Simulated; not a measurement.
# Al2O3 with a defect (Cl on an O site): a single-point run

Wanted: field gradients for Al2O3 with a defect (Cl on an O site).

Computed with an electronic-structure code (DFT, PBE, plane-wave PAW, default files, scalar-relativistic, unless a step's input says otherwise).

## (1) The starting structure

The structure is monoclinic, space group C2 (No. 5). The conventional cell has a = 10.260 Å, b = 9.521 Å, c = 6.999 Å, α = 90.00°, β = 95.85°, γ = 90.00°. Around Al (site symmetry 1) lie 6 O at 1.85 to 1.97 Å. Around Al (site symmetry 1) lie 5 O at 1.85 to 1.97 Å and 1 Cl at 1.97 Å. Around Al (site symmetry 1) lie 5 O at 1.85 to 1.97 Å and 1 Cl at 1.85 Å. Only part of the 22 independent sites is listed.

The input asks for a charge of +1 e on the cell.

Structure file:

```cif
data_structure
_symmetry_space_group_name_H-M 'C2'
_symmetry_Int_Tables_number 5
_cell_length_a 10.2604
_cell_length_b 9.5210
_cell_length_c 6.9987
_cell_angle_alpha 90.000
_cell_angle_beta 95.846
_cell_angle_gamma 90.000
_cell_volume 680.14
loop_
_atom_site_label
_atom_site_type_symbol
_atom_site_symmetry_multiplicity
_atom_site_Wyckoff_symbol
_atom_site_fract_x
_atom_site_fract_y
_atom_site_fract_z
_atom_site_occupancy
Al1 Al 4 c 0.35216 0.00000 0.39784 1
Al2 Al 4 c 0.85216 0.00000 0.39784 1
Al3 Al 4 c 0.60216 0.25000 0.89784 1
Al4 Al 4 c 0.60216 0.75000 0.89784 1
Al5 Al 4 c 0.64784 0.00000 0.10216 1
Al6 Al 4 c 0.14784 0.00000 0.10216 1
Al7 Al 4 c 0.39784 0.75000 0.60216 1
Al8 Al 4 c 0.39784 0.25000 0.60216 1
Cl1 Cl 2 a 0.50000 0.09666 0.00000 1
O1 O 2 a 0.50000 0.59666 0.00000 1
O2 O 4 c 0.25000 0.84666 0.50000 1
O3 O 4 c 0.67333 0.07667 0.34666 1
O4 O 4 c 0.17333 0.07667 0.34666 1
O5 O 4 c 0.42333 0.82667 0.84666 1
O6 O 4 c 0.42333 0.32667 0.84666 1
O7 O 2 b 0.50000 0.90334 0.50000 1
O8 O 2 b 0.50000 0.40334 0.50000 1
O9 O 4 c 0.75000 0.15334 0.00000 1
O10 O 4 c 0.32667 0.92333 0.15334 1
O11 O 4 c 0.82667 0.92333 0.15334 1
O12 O 4 c 0.57667 0.17333 0.65334 1
O13 O 4 c 0.57667 0.67333 0.65334 1
```

## (2) The calculation

The input, input.yaml:

```yaml
crystal:
  lattice:
    - [-4.7605, -2.7484759565, 4.3318666667]
    - [4.7605, -2.7484759565, 4.3318666667]
    - [0.0, 5.4969519129, 4.3318666667]
  atoms:
    - { symbol: Al, position: [0.35216, 0.35216, 0.35216] }
    - { symbol: Al, position: [0.85216, 0.85216, 0.35216] }
    - { symbol: Al, position: [0.85216, 0.35216, 0.85216] }
    - { symbol: Al, position: [0.35216, 0.85216, 0.85216] }
    - { symbol: Al, position: [0.14784, 0.14784, 0.14784] }
    - { symbol: Al, position: [0.64784, 0.64784, 0.14784] }
    - { symbol: Al, position: [0.64784, 0.14784, 0.64784] }
    - { symbol: Al, position: [0.14784, 0.64784, 0.64784] }
    - { symbol: Al, position: [0.64784, 0.64784, 0.64784] }
    - { symbol: Al, position: [0.14784, 0.14784, 0.64784] }
    - { symbol: Al, position: [0.14784, 0.64784, 0.14784] }
    - { symbol: Al, position: [0.64784, 0.14784, 0.14784] }
    - { symbol: Al, position: [0.85216, 0.85216, 0.85216] }
    - { symbol: Al, position: [0.35216, 0.35216, 0.85216] }
    - { symbol: Al, position: [0.35216, 0.85216, 0.35216] }
    - { symbol: Al, position: [0.85216, 0.35216, 0.35216] }
    - { symbol: Cl, position: [0.59666, 0.40334, 0.75] }
    - { symbol: O, position: [0.09666, 0.90334, 0.75] }
    - { symbol: O, position: [0.09666, 0.40334, 0.25] }
    - { symbol: O, position: [0.59666, 0.90334, 0.25] }
    - { symbol: O, position: [0.75, 0.59666, 0.40334] }
    - { symbol: O, position: [0.25, 0.09666, 0.40334] }
    - { symbol: O, position: [0.25, 0.59666, 0.90334] }
    - { symbol: O, position: [0.75, 0.09666, 0.90334] }
    - { symbol: O, position: [0.40334, 0.75, 0.59666] }
    - { symbol: O, position: [0.90334, 0.25, 0.59666] }
    - { symbol: O, position: [0.90334, 0.75, 0.09666] }
    - { symbol: O, position: [0.40334, 0.25, 0.09666] }
    - { symbol: O, position: [0.40334, 0.59666, 0.25] }
    - { symbol: O, position: [0.90334, 0.09666, 0.25] }
    - { symbol: O, position: [0.90334, 0.59666, 0.75] }
    - { symbol: O, position: [0.40334, 0.09666, 0.75] }
    - { symbol: O, position: [0.25, 0.40334, 0.59666] }
    - { symbol: O, position: [0.75, 0.90334, 0.59666] }
    - { symbol: O, position: [0.75, 0.40334, 0.09666] }
    - { symbol: O, position: [0.25, 0.90334, 0.09666] }
    - { symbol: O, position: [0.59666, 0.25, 0.40334] }
    - { symbol: O, position: [0.09666, 0.75, 0.40334] }
    - { symbol: O, position: [0.09666, 0.25, 0.90334] }
    - { symbol: O, position: [0.59666, 0.75, 0.90334] }
total_charge: 1
kpoints:
  mp_grid: { grid: [3, 3, 3] }
scf:
  occupations: { method: fermi_dirac, width: 2.0 }
  max_iter: 60
hamiltonian:
  xc: pbe
  pseudopotentials: { kind: paw }
output:
  forces: true
  stress: true
  populations: true
  efg:
    quadrupole_moments_barn: { Al: 0.1466, Cl: -0.08112, O: -0.02558 }
    contact_densities: true
```

Started as:

```sh
$ dft run input.yaml --threads 1 --pin off --max-ram 3072MiB --backend cpu --events-out ev --progress --plain --runs-dir out
```

Q: Will this input give a usable result? If not, why, and what should change?

The program finished normally. It gives a pressure of 42 GPa and a largest force of 8.7 eV/Å, which is large; a structure far from rest gives such values too, whatever the setting.

The suspect setting: scf.occupations.width is 2.0. A smearing this wide moves electrons out of filled levels into empty ones. A Fermi-Dirac width of 2 eV is an electron temperature of 23200 K.

Run again and compare: set scf.occupations.width to 0.01.

Time and hardware: of two timed runs behind this (inputs of 40 atoms), the shorter took 88 s of wall time and the longer 2.8 min, on one thread of Arm Neoverse V1. The hosts were shared, and the program was a development build.
